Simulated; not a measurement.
This Ta2Ni structure is the end of a relaxation. It was relaxed at this level from a cell as deposited in COD.

These are results of an electronic-structure code, DFT PBE, scalar-relativistic, plane waves, PAW, not measurements. Cutoff 420 eV, Γ-centred mesh, Gaussian smearing, no spin polarisation.

```xyz
6
Lattice="-3.1154 3.1154 2.4330 3.1154 -3.1154 2.4330 3.1154 3.1154 -2.4330" Properties=species:S:1:pos:R:3 pbc="T T T"
Ta    4.1044    0.9890    0.0000
Ta    2.1263    0.9890    2.4330
Ta   -0.9890    2.1263    2.4330
Ta    0.9890    2.1263    0.0000
Ni    0.0000    0.0000    3.6496
Ni    0.0000    0.0000    1.2165
```

The zero of energy is the elements' standard structures at the same level; no fitted shifts are applied.

Question: Find its symmetry and describe it.

Answer: I4/mcm (No. 140). Conventional cell: a = 6.231 Å, c = 4.866 Å. Ta has 4 Ni at 2.64 Å, 3 Ta at 2.80–2.92 Å, 4 Ta at 3.14 Å and 4 Ta at 3.32 Å; around Ni lie 2 Ni at 2.43 Å and 8 Ta at 2.64 Å.

Question: What is its formation energy per atom?

Answer: −0.25 eV/atom. It lies below the elements, which doesn't yet make it stable against other compounds or structures.

Question: Is it a metal?

Answer: Yes, bands cross the Fermi level on the 10×10×10 mesh.

The last run used a 10×10×10 mesh for its 6-atom cell and Gaussian smearing of 0.10 eV. Spin–orbit coupling, which can matter for Ta, is left out. Trial moments died out on the coarse mesh, so the last step has no spin; another magnetic start might hold. A later test with randomly moved atoms came back to the same energy, though modes that don't fit the test's cell weren't probed.

Wall times with 6 atoms in the input, where recorded: PBE single point, 12 s; PBE cell relaxation, 1.7 min. They ran on one thread of Intel Xeon Platinum 8488C (Sapphire Rapids). Launch command: `dft run input.yaml --threads 1 --pin off --max-ram 2560MiB --backend cpu --events-out ev --progress --plain --runs-dir out`. This isn't a like-for-like benchmark. The hosts were shared, so the times are rough. The program was a development build.
